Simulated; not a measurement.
# TiPt: energy less free atoms and pressure against volume scale

All results are calculated. Periodic Kohn-Sham DFT of a crystal at fixed atoms, scaled to volume_scale times the given cell; pressure positive in compression, energy less spherical unpolarised free atoms, largest_vzz the field gradient of largest size among the nuclei.

The cell before it is scaled or strained (space group Pm-3m, No. 221):
```
cell vectors (Å)
   3.1920     0.0000     0.0000
   0.0000     3.1920     0.0000
   0.0000     0.0000     3.1920
atoms (fractions of the cell vectors)
Ti  0.50000  0.50000  0.50000
Pt  0.00000  0.00000  0.00000
```

Settings of every row: method all-electron LAPW; functional PBE; relativity scalar; k mesh 10x10x10; filling fermi-dirac; smearing width 0.05 eV; basis error target 0.5 meV/atom; nucleus gaussian.

Atom start moment: 0 on all atoms.

Limits: no spin-orbit coupling on heavy atoms.

| row | volume scale | V (Å³/atom) | energy less free atoms (eV/atom) | pressure (GPa) |
| --- | --- | --- | --- | --- |
| 1 | 0.95 | 15.448 | -7.1822 | 8.117 |
| 2 | 0.975 | 15.855 | -7.1958 | 2.73 |
| 3 | 1 | 16.261 | -7.1966 | -1.954 |
| 4 | 1.025 | 16.668 | ? | ? |
| 5 | 1.05 | 17.074 | -7.1665 | -9.554 |

Question: what energy less free atoms and pressure should row 4 give?

Worked fit of energy less free atoms. Take u = (V_r/V)^(2/3) − 1 with V_r = 16.058 Å³ an atom, which is twice the finite (Eulerian) strain; such expansions in the strain, on which the Birch-Murnaghan equation of state is built, carry the rest volume and the bulk modulus. The shown rows have u = 0.02615, 0.00852, -0.00834, -0.04007. Least squares give energy less free atoms = −7.19767 + 0.0502 × u + 20.668 × u² eV/atom; a straight line predicts inner rows, each left out in turn, worse (root mean square 0.014 against 0.00012 eV/atom). The rows lie off it by 0.0000, -0.0001, 0.0001, 0.0000. Its lowest point lies at u = -0.0012, or V = 16.09 Å³ an atom, and the curvature there gives the bulk modulus at fixed shape and fractions, B = (4/9)(1 + u)² E″(u)/V = 183 GPa. The withheld row has u = -0.02455, so the fit gives −7.19767 + 0.0502 × (-0.02455) + 20.668 × (-0.02455)² = -7.1864 eV/atom.

The calculation gave -7.1864 eV/atom. The fit meets it to the printed digit.

Worked fit of pressure. Take u = (V_r/V)^(2/3) − 1 with V_r = 16.058 Å³ an atom, which is twice the finite (Eulerian) strain; such expansions in the strain, on which the Birch-Murnaghan equation of state is built, carry the rest volume and the bulk modulus. The shown rows have u = 0.02615, 0.00852, -0.00834, -0.04007. Least squares give pressure = 0.3068 + 277.886 × u + 793.71 × u² GPa; a straight line predicts inner rows, each left out in turn, worse (root mean square 0.54 against 0.004 GPa). The rows lie off it by 0.001, -0.002, 0.002, 0.000. The pressure vanishes at u = -0.0011, or V = 16.08 Å³ an atom, and there the bulk modulus at fixed shape and fractions is B = −V dP/dV = (2/3)(1 + u) dP/du = 184 GPa. The withheld row has u = -0.02455, so the fit gives 0.3068 + 277.886 × (-0.02455) + 793.71 × (-0.02455)² = -6.037 GPa.

The calculation gave -6.023 GPa. The fit lies 0.014 GPa (0.079 % of the column's range) below it; its largest miss of a shown row is 0.002 GPa.

Timing: 5 timed runs behind this (inputs of 2 atoms) took 13 to 18 s of wall time each (median 16 s), on one thread (processor not recorded). Launch command: `dft run input.yaml --threads 1 --pin off --max-ram 2048MiB --backend cpu --events-out ev --progress --plain --runs-dir out`. The program was a development build.
